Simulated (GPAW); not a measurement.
# ZnCdSe2 (P-4m2) in GPAW: convergence with basis set

Aim: find how far basis set must go before the results for ZnCdSe2 settle, at PBE. This setting moves, with any that are tied to it; all else stays.

All numbers are computed with GPAW 26.7.0; they aren't measurements. Logs are shortened: lines on timing, memory, paths and dates and some standing lists are left out, and cuts for length are marked. The log counts tension as positive stress, the text compression.

### Step 1. Starting point

Symmetry: P-4m2, No. 115, tetragonal system. The conventional cell has a = 4.150 Å, b = 4.150 Å, c = 5.962 Å, α = 90.00°, β = 90.00°, γ = 90.00°. Cd (site symmetry -4m2) is surrounded by 4 Se at 2.64 Å. Se (site symmetry 2mm) is surrounded by 2 Zn at 2.47 Å and 2 Cd at 2.64 Å. Around Zn (site symmetry -4m2) lie 4 Se at 2.47 Å.

The cell comes from a database or a generator and needn't be the stable form of this composition.

### Step 2. With basis set lcao:sz(dzp)

File run.py:

```python
from ase import Atoms
from ase.dft.bandgap import bandgap
from ase.io import write
from gpaw import GPAW

atoms = Atoms(['Cd', 'Se', 'Se', 'Zn'],
              cell=[[4.15045226, 0.0, 0.0],
                    [0.0, 4.15045226, 0.0],
                    [0.0, 0.0, 5.96197231]],
              scaled_positions=[[0.0, 0.0, 0.0],
                                [0.5, 0.0, 0.27392259],
                                [0.0, 0.5, 0.72607741],
                                [0.5, 0.5, 0.5]],
              pbc=True)

calc = GPAW(mode='lcao',
            h=0.16,
            basis='sz(dzp)',
            xc='PBE',
            kpts={'size': (4, 4, 3), 'gamma': True},
            occupations={'name': 'fermi-dirac', 'width': 0.05},
            convergence={'density': 1e-05, 'energy': 1e-05},
            maxiter=100,
            txt='gpaw.txt')
atoms.calc = calc
energy = atoms.get_potential_energy()
forces = atoms.get_forces()
calc.write('gs.gpw')
write('result.traj', atoms)
print(f'Energy: {energy:.6f} eV')
print('Forces (eV/A):')
print(forces.round(4))
print('Fermi level:', round(calc.get_fermi_level(), 4), 'eV')
print(f'Gap: {bandgap(calc)[0]:.4f} eV, direct: {bandgap(calc, direct=True)[0]:.4f} eV')
```

Potentials or basis: GPAW PAW data sets (gpaw-data 1.2.1), lcao:sz(dzp).

Launch:

```sh
> OMP_NUM_THREADS=1 python run.py
```

gpaw.txt:

```text
__  _  _
 | _ |_)|_||  |
 |__||  | ||/\| - 26.7.0

Input parameters:
  mode=LCAO(),
  basis={'default': 'sz(dzp)'},
  convergence={'density': 1e-05, 'energy': 1e-05},
  h=0.16,
  kpts=MonkhorstPack(size=(4, 4, 3), gamma=True),
  maxiter=100,
  occupations=Occupations(name='fermi-dirac', width=0.05),
  xc=XC(name='PBE')
    .---------.
   /|         |
  / |         |
 * Se         |
 |  |         |
 |  |  Zn     |
 |  |         |
 |  .---------.
 | /  Se     /
 |/         /
 Cd--------*

Atoms  # Å, Bohr magnetons
|   | symbol |        x |        y |        z |    initial magnetic moments |
|---|--------|----------|----------|----------|-----------------------------|
| 0 |     Cd | 0.000000 | 0.000000 | 0.000000 | ( 0.0000,  0.0000,  0.0000) |
| 1 |     Se | 2.075226 | 0.000000 | 1.633119 | ( 0.0000,  0.0000,  0.0000) |
| 2 |     Se | 0.000000 | 2.075226 | 4.328853 | ( 0.0000,  0.0000,  0.0000) |
| 3 |     Zn | 2.075226 | 2.075226 | 2.980986 | ( 0.0000,  0.0000,  0.0000) |

Unit cell  # Å
| periodic |        x |        y |        z |  lengths |    angles |
|----------|----------|----------|----------|----------|-----------|
|      yes | 4.150452 | 0.000000 | 0.000000 | 4.150452 | 90.000000 |
|      yes | 0.000000 | 4.150452 | 0.000000 | 4.150452 | 90.000000 |
|      yes | 0.000000 | 0.000000 | 5.961972 | 5.961972 | 90.000000 |

Number of symmetries: 8
Symmetry operations  # r_c * U_cc + t_c -> r_c
|   | kind |            matrix            |
|---|------|------------------------------|
| 0 |  E   |  1, 0, 0,  0, 1, 0,  0, 0, 1 |
| 1 |  σ   |  1, 0, 0,  0,-1, 0,  0, 0, 1 |
| 2 |  C2  |  0, 1, 0,  1, 0, 0,  0, 0,-1 |
| 3 |  S4  |  0, 1, 0, -1, 0, 0,  0, 0,-1 |
| 4 |  S4  |  0,-1, 0,  1, 0, 0,  0, 0,-1 |
| 5 |  C2  |  0,-1, 0, -1, 0, 0,  0, 0,-1 |
| 6 |  σ   | -1, 0, 0,  0, 1, 0,  0, 0, 1 |
| 7 |  C2  | -1, 0, 0,  0,-1, 0,  0, 0, 1 |

BZ-sampling:
  Number of BZ points: 48
  Number of IBZ points: 12

  Monkhorst-Pack size: [4, 4, 3]
  Monkhorst-Pack shift: [0.125, 0.125, 0.0]

K-points  # in reciprocal-cell coordinates
|     |                                coordinates |     weight |
|-----|--------------------------------------------|------------|
|   0 | (  0.00000000,   0.00000000,   0.00000000) | 0.02083333 |
|   1 | (  0.00000000,   0.00000000,   0.33333333) | 0.04166667 |
|   2 | (  0.25000000,   0.00000000,   0.00000000) | 0.08333333 |
|   3 | (  0.25000000,   0.00000000,   0.33333333) | 0.16666667 |
|   4 | (  0.25000000,   0.25000000,   0.00000000) | 0.08333333 |
|   5 | (  0.25000000,   0.25000000,   0.33333333) | 0.16666667 |
|   6 | (  0.50000000,   0.00000000,   0.00000000) | 0.04166667 |
|   7 | (  0.50000000,   0.00000000,   0.33333333) | 0.08333333 |
|   8 | (  0.50000000,   0.25000000,   0.00000000) | 0.08333333 |
|   9 | (  0.50000000,   0.25000000,   0.33333333) | 0.16666667 |
| ... |                                            |            |
|  11 | (  0.50000000,   0.50000000,   0.33333333) | 0.04166667 |

basis functions: 26
Spin-components: 1 (collinear spins)
Bands:           26
Projectors:      22
Spin-degeneracy: 2
Datatype:        <class 'complex'>

Parallelization:
  kpt:    1
  domain: 1
  band:   1

Density:
  Valence electrons: 36.0
  Components: 1
  Grid points: [24 24 36]
  Charge: 0.0  # |e|

Potential:
  Grid points: [24 24 36]

species:
  Cd:
    name:    Cadmium
    Z:       48.0
    valence: 12
    core:    36
    charge:  0.0  # [|e|]
[... 229 lines left out ...]
      Name: sz(dzp)
      File: <dir>
      Number of radial functions: 3
      Number of spherical harmonics: 9
        l=0, rc=8.5781 Bohr: 5s-sz confined orbital
        l=1, rc=12.6406 Bohr: 5p-sz confined orbital
        l=2, rc=4.9062 Bohr: 4d-sz confined orbital
      Number of RI-basis functions 0

  Se:
    name:    Selenium
    Z:       34.0
    valence: 6
    core:    28
    charge:  0.0  # [|e|]
    compensation charges:
      type: gauss
      rc: 0.27  # [Å]
      lmax: 2
    cutoffs:
      filter: 1.77  # [Å]
      core: 2.67  # [Å]
    projectors
    | kind |    occ | energy [eV] | rcut [Å] |
    |------|--------|-------------|----------|
    |   4s |  2.000 |     -17.277 |    0.847 |
    |   4p |  4.000 |      -6.512 |    1.005 |
    |    s |        |       9.935 |    0.847 |
    |    p |        |      20.699 |    1.005 |
    |    d |        |       0.000 |    0.847 |

    LCAO basis set for Se:
      Name: sz(dzp)
      File: <dir>
      Number of radial functions: 2
      Number of spherical harmonics: 4
        l=0, rc=5.7344 Bohr: 4s-sz confined orbital
        l=1, rc=7.2656 Bohr: 4p-sz confined orbital
      Number of RI-basis functions 0

  Zn:
    name:    Zinc
    Z:       30.0
    valence: 12
    core:    18
    charge:  0.0  # [|e|]
    compensation charges:
      type: gauss
      rc: 0.37  # [Å]
      lmax: 2
    cutoffs:
      filter: 2.14  # [Å]
      core: 2.28  # [Å]
    projectors
    | kind |    occ | energy [eV] | rcut [Å] |
    |------|--------|-------------|----------|
    |   4s |  2.000 |      -5.977 |    1.286 |
    |   4p |  0.000 |      -1.117 |    1.270 |
    |   3d | 10.000 |     -10.142 |    1.180 |
    |    s |        |      21.234 |    1.286 |
    |    p |        |      26.095 |    1.270 |
    |    d |        |      17.070 |    1.180 |

    LCAO basis set for Zn:
      Name: sz(dzp)
      File: <dir>
      Number of radial functions: 3
      Number of spherical harmonics: 9
        l=0, rc=8.1562 Bohr: 4s-sz confined orbital
        l=1, rc=12.4062 Bohr: 4p-sz confined orbital
        l=2, rc=4.3594 Bohr: 3d-sz confined orbital
      Number of RI-basis functions 0

Reference energy: -333241.509251  # eV

eigensolver:
  <gpaw.new.lcao.eigensolver.LCAOEigensolver object>
density mixing:
  MSR1-Mixer
  Pratt-step length: 0.05
  Maximum mixing coefficient: 0.75
  Old densities: 10
  SVD Regularization: 0.005
  Good broyden scale: 1.0
  Trust region scale: 1.0
  Backstep threshold: 4.0
  History deletion threshold: 6.0
  Fourier metric: weight=20.0, sigma=0.015

occupation numbers:
  Fermi-Dirac:
    width: 0.0500  # eV

FastPoissonSolver using
    Stencil: 6*3+1=19 point O(h^6) finite-difference Laplacian
    FFT axes: [np.int64(0), np.int64(1), np.int64(2)]
    FST axes: []

xc functional:
  name: PBE with 2 nearest neighbor stencil
interpolation: tri-quintic # 5. degree polynomial

convergence criteria:
[... 6 lines left out ...]
|iter     | |      energy | eigst |  dens |
|---------|-|-------------|-------|-------|
|iter:   1| |   -9.338752 |      c|       |
|iter:   2| |   -9.314683 |      c| -1.31 |
|iter:   3| |   -9.180502 |      c| -1.34 |
|iter:   4| |   -9.176247 |      c| -1.94 |
|iter:   5| |   -9.176102 |      c| -2.66 |
|iter:   6| |   -9.176096c|      c| -3.82 |
|iter:   7| |   -9.176096c|      c| -4.41 |
|iter:   8| |   -9.176096c|      c| -5.34c|

Converged in 8 steps
Energy contributions relative to reference atoms: (reference = -333241.509251)

Energy contributions:
  Kinetic:          67.346511
  Coulomb:         -58.415338
  Zero:              0.150782
  External:          0.000000
  Xc:              -18.258040
  Entropy:          -0.000023
  Spinorbit:         0.000000
  ----------------------------
  Free energy:      -9.176107
  Extrapolated:     -9.176096

dipole moment: (-28.824928, -28.824928, -19.448366)  # |e|*Ang

Fermi level: 4.123
Eigenvalues  # (at kpt = [0.000, 0.000, 0.000])
| band index |      eig [eV] | occ [0-2] |
|------------|---------------|-----------|
|          0 |        -9.295 |     2.000 |
|        ... |               |           |
|         10 |        -1.992 |     2.000 |
|         11 |        -1.889 |     2.000 |
|         12 |        -0.649 |     2.000 |
|         13 |         1.621 |     2.000 |
|         14 |         1.621 |     2.000 |
|         15 |         3.562 |     2.000 |
[... 8 lines left out ...]
|         24 |        14.801 |     0.000 |
|         25 |        14.801 |     0.000 |

Gap: 0.779 eV
Transition (v -> c):
  (s=0, k=0, n=17, [0.00, 0.00, 0.00]) -> (s=0, k=0, n=18, [0.00, 0.00, 0.00])
No difference between direct/indirect transitions

Forces  # eV/Ang
|        x |       y |        z |
|----------|---------|----------|
|  0.00000 | 0.00000 |  0.00000 |  # Cd   0
|  0.00000 | 0.00000 | -0.16309 |  # Se   1
| -0.00000 | 0.00000 |  0.16309 |  # Se   2
|  0.00000 | 0.00000 |  0.00000 |  # Zn   3

# Writing to gs.gpw (mode='')
```

stdout:

```text
Energy: -9.176096 eV
Forces (eV/A):
[[ 0.      0.      0.    ]
 [ 0.      0.     -0.1631]
 [-0.      0.      0.1631]
 [ 0.      0.      0.    ]]
Fermi level: 4.1231 eV
Gap: 0.7790 eV, direct: 0.7790 eV
```

Run time: 30 s. Hardware: 1 thread of AMD EPYC 9R45 (Zen 5), shared host; peak memory 0.26 GiB.

Results:

| Property | Result |
| --- | --- |
| Free energy | -9.1761 eV |
| Largest force | 0.163 eV/Å |
| Band gap on the k mesh | 0.78 eV, direct |

### Step 3. With basis set lcao:szp(dzp)

run.py, as its differences from that of step 2:

```diff
@@ -17,3 +17,3 @@
             h=0.16,
-            basis='sz(dzp)',
+            basis='szp(dzp)',
             xc='PBE',
```

Potentials or basis: GPAW PAW data sets (gpaw-data 1.2.1), lcao:szp(dzp).

Launch:

```sh
> OMP_NUM_THREADS=1 python run.py
```

Wall time 59 s (1 thread of AMD EPYC 9R45 (Zen 5), shared host); peak memory 0.28 GiB.

Results:

| Property | Result |
| --- | --- |
| Free energy | -9.9468 eV |
| Largest force | 0.066 eV/Å |
| Band gap on the k mesh | 0.78 eV, direct |

### Step 4. With basis set lcao:dz(dzp)

run.py, as its differences from that of step 3:

```diff
@@ -17,3 +17,3 @@
             h=0.16,
-            basis='szp(dzp)',
+            basis='dz(dzp)',
             xc='PBE',
```

Potentials or basis: GPAW PAW data sets (gpaw-data 1.2.1), lcao:dz(dzp).

Launch:

```sh
> OMP_NUM_THREADS=1 python run.py
```

Wall time 48 s (1 thread of AMD EPYC 9R45 (Zen 5), shared host); peak memory 0.28 GiB.

Results:

```yaml
Free_energy: -10.1571 eV
Largest_force: 0.016 eV/Å
Band_gap_on_the_k_mesh: 0.81 eV, direct
```

### Step 5. With basis set lcao:dzp

run.py, as its differences from that of step 4:

```diff
@@ -17,3 +17,3 @@
             h=0.16,
-            basis='dz(dzp)',
+            basis='dzp',
             xc='PBE',
```

Potentials or basis: GPAW PAW data sets (gpaw-data 1.2.1), lcao:dzp.

Launch:

```sh
> OMP_NUM_THREADS=1 python run.py
```

Run time: 78 s. Hardware: 1 thread of AMD EPYC 9R45 (Zen 5), shared host; peak memory 0.32 GiB.

It converged, with:

* Free energy: -10.5995 eV
* Largest force: 0.004 eV/Å
* Band gap on the k mesh: 0.80 eV, direct

### Step 6. With basis set fd

run.py, as its differences from that of step 5:

```diff
@@ -15,5 +15,4 @@
 
-calc = GPAW(mode='lcao',
+calc = GPAW(mode='fd',
             h=0.16,
-            basis='dzp',
             xc='PBE',
@@ -21,2 +20,3 @@
             occupations={'name': 'fermi-dirac', 'width': 0.05},
+            nbands=31,
             convergence={'density': 1e-05, 'energy': 1e-05},
```

Potentials or basis: GPAW PAW data sets (gpaw-data 1.2.1), fd.

Launch:

```sh
> OMP_NUM_THREADS=1 python run.py
```

It took 57 s on 1 thread of AMD EPYC 9R45 (Zen 5), shared host; peak memory 0.41 GiB.

It converged, with:

```
Free energy            : -11.7082 eV
Largest force          : 0.065 eV/Å
Band gap on the k mesh : 0.78 eV, direct
```

### Step 7. With basis set pw

run.py, as its differences from that of step 6:

```diff
@@ -3,3 +3,4 @@
 from ase.io import write
-from gpaw import GPAW
+from ase.units import GPa
+from gpaw import GPAW, PW
 
@@ -15,4 +16,3 @@
 
-calc = GPAW(mode='fd',
-            h=0.16,
+calc = GPAW(mode=PW(600),
             xc='PBE',
@@ -27,2 +27,3 @@
 forces = atoms.get_forces()
+stress = atoms.get_stress()
 calc.write('gs.gpw')
@@ -32,2 +33,3 @@
 print(forces.round(4))
+print('Stress (GPa):', (stress / GPa).round(3))
 print('Fermi level:', round(calc.get_fermi_level(), 4), 'eV')
```

Potentials or basis: GPAW PAW data sets (gpaw-data 1.2.1), pw.

Launch:

```sh
> OMP_NUM_THREADS=1 python run.py
```

Run time: 12 s. Hardware: 1 thread of AMD EPYC 9R45 (Zen 5), shared host; peak memory 0.19 GiB.

The run converged. Its results:

* Free energy: -11.6989 eV
* Pressure: 1.6 GPa
* Largest force: 0.049 eV/Å
* Band gap on the k mesh: 0.78 eV, direct

### Step 8. Result

```tsv
basis set	energy less the tightest run, at zero smearing (meV/atom)	largest force (eV/Å)	gap on the mesh (eV)	SCF cycles	CPU time (s)	peak memory (GiB)
lcao:sz(dzp)	630.71	0.163	0.779	8	30	0.26
lcao:szp(dzp)	438.03	0.066	0.779	9	59	0.28
lcao:dz(dzp)	385.46	0.016	0.811	9	48	0.28
lcao:dzp	274.87	0.004	0.805	9	78	0.32
fd	-2.32	0.065	0.779	14	57	0.41
pw	0.00	0.049	0.779	10	12	0.19
```

Against the tightest run, the gap on the mesh stays within 0.01 eV from fd on. Not settled before the last step: the energy (to 1 meV/atom), the largest force (to 0.005 eV/Å). The tightest run that finished is the yardstick and may itself not be fully converged.
